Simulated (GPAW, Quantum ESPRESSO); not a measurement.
Given: the input of a run of GPAW 26.7.0 (ASE script) on Cu3Pd. 

run.py

```python
from ase import Atoms
from ase.dft.bandgap import bandgap
from ase.io import write
from ase.units import Bohr, GPa
from gpaw import GPAW, PW, setup_paths
from gpaw.elf import elf_from_dft_calculation

setup_paths.insert(0, '.')

atoms = Atoms(['Pd', 'Cu', 'Cu', 'Cu'],
              cell=[[3.69, 0.0, 0.0],
                    [0.0, 3.69, 0.0],
                    [0.0, 0.0, 3.69]],
              scaled_positions=[[0.0, 0.0, 0.0],
                                [0.5, 0.5, 0.0],
                                [0.5, 0.0, 0.5],
                                [0.0, 0.5, 0.5]],
              pbc=True)

calc = GPAW(mode=PW(600),
            xc='PBEsol',
            kpts={'size': (7, 7, 7), 'gamma': True},
            occupations={'name': 'fermi-dirac', 'width': 0.05},
            nbands=45,
            convergence={'density': 1e-05, 'energy': 1e-05},
            maxiter=150,
            txt='gpaw.txt')
atoms.calc = calc
energy = atoms.get_potential_energy()
forces = atoms.get_forces()
stress = atoms.get_stress()
calc.write('gs.gpw')
write('result.traj', atoms)
print(f'Energy: {energy:.6f} eV')
print('Forces (eV/A):')
print(forces.round(4))
print('Stress (GPa):', (stress / GPa).round(3))
print('Fermi level:', round(calc.get_fermi_level(), 4), 'eV')
print(f'Gap: {bandgap(calc)[0]:.4f} eV, direct: {bandgap(calc, direct=True)[0]:.4f} eV')

# fields on the real-space grid
write('density.cube', atoms, data=calc.get_pseudo_density() * Bohr**3)
write('potential.cube', atoms, data=calc.get_electrostatic_potential())
write('elf.cube', atoms, data=elf_from_dft_calculation(calc).data)
```

Potentials or basis: PAW data sets generated in the run's folder for this functional, pw.

Launch:

```bash
$ gpaw-setup -f PBEsol Cu Pd
$ OMP_NUM_THREADS=1 python run.py
```

Task: Translate it to Quantum ESPRESSO 7.5. Potentials or basis there: GBRV 1.5 PBEsol, cutoff 762 eV.

Result: As run (cutoffs and basis follow the program's own potentials, and thresholds, step limits or extra output files can differ):

Contents of pw.in:

```
&CONTROL
  calculation = 'scf'
  prefix = 'pwscf'
  outdir = './tmp'
  pseudo_dir = './pseudo'
  tprnfor = .true.
  tstress = .true.
  disk_io = 'low'
/
&SYSTEM
  ibrav = 0
  nat = 4
  ntyp = 2
  ecutwfc = 56
  ecutrho = 448
  nbnd = 48
  occupations = 'smearing'
  smearing = 'fd'
  degauss = 0.00367493
/
&ELECTRONS
  conv_thr = 8d-10
  electron_maxstep = 120
  mixing_beta = 0.5
/
ATOMIC_SPECIES
Pd   106.4200 pd_pbesol_v1.4.uspp.F.UPF
Cu    63.5460 cu_pbesol_v1.2.uspp.F.UPF
CELL_PARAMETERS angstrom
   3.6900000000    0.0000000000    0.0000000000
   0.0000000000    3.6900000000    0.0000000000
   0.0000000000    0.0000000000    3.6900000000
ATOMIC_POSITIONS crystal
Pd     0.0000000000    0.0000000000    0.0000000000
Cu     0.5000000000    0.5000000000    0.0000000000
Cu     0.5000000000    0.0000000000    0.5000000000
Cu     0.0000000000    0.5000000000    0.5000000000
K_POINTS automatic
7 7 7 0 0 0
```

The input pp_density.in:

```
&INPUTPP
  prefix = 'pwscf'
  outdir = './tmp'
  filplot = 'density.dat'
  plot_num = 0
/
&PLOT
  nfile = 1
  filepp(1) = 'density.dat'
  iflag = 3
  output_format = 6
  fileout = 'density.cube'
/
```

File pp_potential.in:

```
&INPUTPP
  prefix = 'pwscf'
  outdir = './tmp'
  filplot = 'potential.dat'
  plot_num = 11
/
&PLOT
  nfile = 1
  filepp(1) = 'potential.dat'
  iflag = 3
  output_format = 6
  fileout = 'potential.cube'
/
```

Potentials or basis: GBRV 1.5 PBEsol.

Command:

```bash
$ OMP_NUM_THREADS=1 mpirun -n 2 pw.x -nk 2 -in pw.in > pw.out
$ OMP_NUM_THREADS=1 mpirun -n 1 pp.x -in pp_density.in > pp_density.out
$ OMP_NUM_THREADS=1 mpirun -n 1 pp.x -in pp_potential.in > pp_potential.out
```

Both were run:

|  | GPAW | Quantum ESPRESSO |
| --- | --- | --- |
| Pressure | -3.2 GPa | -4.5 GPa |

The potentials hold 49 and 73 valence electrons a cell.

Pressure is positive in compression.

Wall-clock with 4 atoms in the input: PBEsol single point in Quantum ESPRESSO, 63 s on 2 MPI ranks of AMD EPYC (Zen 3). Time covers all that its run computed. The hosts were shared with other jobs.
